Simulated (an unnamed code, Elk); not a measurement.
**Core levels of Sn**

```
Sn
1.0
    -2.91585    2.91585    1.59065
     2.91585   -2.91585    1.59065
     2.91585    2.91585   -1.59065
Sn
2
Cartesian
  0.0000 0.0000 0.0000
  0.0000 2.9158 0.7953
```

Atom numbers follow the list: Sn1, Sn2.

The cell is COD entry 1534488, as deposited and not checked against the literature; nothing was relaxed.

The calculation used Elk 11.2.3 with local patches, DFT, PBE, all-electron APW+lo, Dirac cores, scalar-relativistic bands.

Sampling and basis: a Γ-centred 10×10×10 k mesh, Fermi–Dirac smearing of 0.0816 eV, R·Kmax = 8 on the mean sphere radius, lmax = 10, no spin polarisation; the unnamed code's LAPW agrees with Elk's plain run of this crystal in finding no gap (where the two part, Elk's levels and gaps are left out).

Levels are Kohn–Sham eigenvalues in eV below the Fermi level. Cores are solved by the Dirac equation on point nuclei, without Breit or QED terms; the bands are scalar-relativistic. These are initial-state values: measured binding energies are usually larger (except deep s levels of the heaviest atoms), while splittings and shifts carry over better.

Sn1 (sphere radius 2.60 bohr, 48.12 e inside): 1s 28991.5, 2s 4371.9, 2p1/2 4083.3, 2p3/2 3852.7, 3s 840.21, 3p1/2 723.02, 3p3/2 680.90, 3d3/2 473.86, 3d5/2 465.17, 4s 129.44

Q: What are the spin–orbit splittings of the core shells of Sn1?

A: 2p 230.6 eV, 3p 42.1 eV, 3d 8.7 eV.

Shifts from these values (positive: deeper below the Fermi level) under changes of the run:

```tsv
change	Sn1 1s (eV)	Sn1 4s (eV)
volume scaled by 0.95	+0.02	+0.04
functional LDA	-34.27	-0.48
volume scaled by 1.05	-0.01	-0.03
functional revPBE	+1.17	+0.07
volume scaled by 0.94	+0.02	+0.05
volume scaled by 0.98	+0.01	+0.01
volume scaled by 1.01	0.00	-0.01
volume scaled by 1.04	-0.01	-0.02
volume scaled by 0.96	+0.01	+0.03
volume scaled by 0.99	0.00	+0.01
volume scaled by 1.02	-0.01	-0.01
volume scaled by 1.06	-0.01	-0.03
```

Wall time of the runs with 2 atoms in the input: unnamed code, 79 s. They ran on one thread of Arm Neoverse N1 (where recorded). Some hosts were shared, and the unnamed code was a development build.
